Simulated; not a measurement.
**How far is PAW off for CaIn?**

```yaml
crystal:
  lattice:
    - [3.84337, 0.00000, 0.00000]
    - [0.00000, 3.84337, 0.00000]
    - [0.00000, 0.00000, 3.84337]
  atoms:
    - { symbol: Ca, position: [0.00000, 0.00000, 0.00000] }
    - { symbol: In, position: [0.50000, 0.50000, 0.50000] }
```

Atoms are numbered in the order listed.

Structure from Materials Project entry mp-20263 (possibly hypothetical), not relaxed further.

Spin–orbit coupling is left out, though it moves levels of the heavy atoms by tenths of an eV or more.

Levels of theory: DFT, LDA, PAW with the program's default frozen-core files, scalar-relativistic; DFT, LDA, all-electron PAW with datasets made for the crystal, scalar-relativistic; DFT, LDA, all-electron LAPW, scalar-relativistic.

For PAW: a Γ-centred 9×9×9 k mesh, Fermi–Dirac smearing of 0.05 eV, cutoff 420 eV, no spin polarisation; the PAW files were made with PBE, and the program remakes their frozen cores for this functional. The crystal-made all-electron datasets (AE datasets) take a cutoff of 240 eV at this cell. LAPW targets a basis error of 1 meV/atom. The runs share mesh, smearing and spin set-up. Plane-wave (PAW) pressures include the program's estimate of the Pulay term.

Stress and pressure are positive in compression.

Levels count from the Fermi level.

| quantity | PAW | AE datasets | LAPW |
| --- | --- | --- | --- |
| pressure (GPa) | -3.16 | -3.16 | -3.16 |
| highest filled level at M (eV) | -1.332 | -1.332 | -1.332 |
| lowest empty level at M (eV) | 0.637 | 0.638 | 0.638 |
| highest filled level at Γ (eV) | -7.466 | -7.466 | -7.466 |
| lowest empty level at Γ (eV) | 1.147 | 1.147 | 1.147 |

PAW's pressure differs from the LAPW value by about 0.01 GPa or less. Datasets made for the crystal and LAPW share parts of one code, so their agreement isn't an independent check.

Cost: 3 timed runs behind this (inputs of 2 atoms) took 9.5 to 11 s of wall time each, on one thread (processor not recorded). The program was a development build.
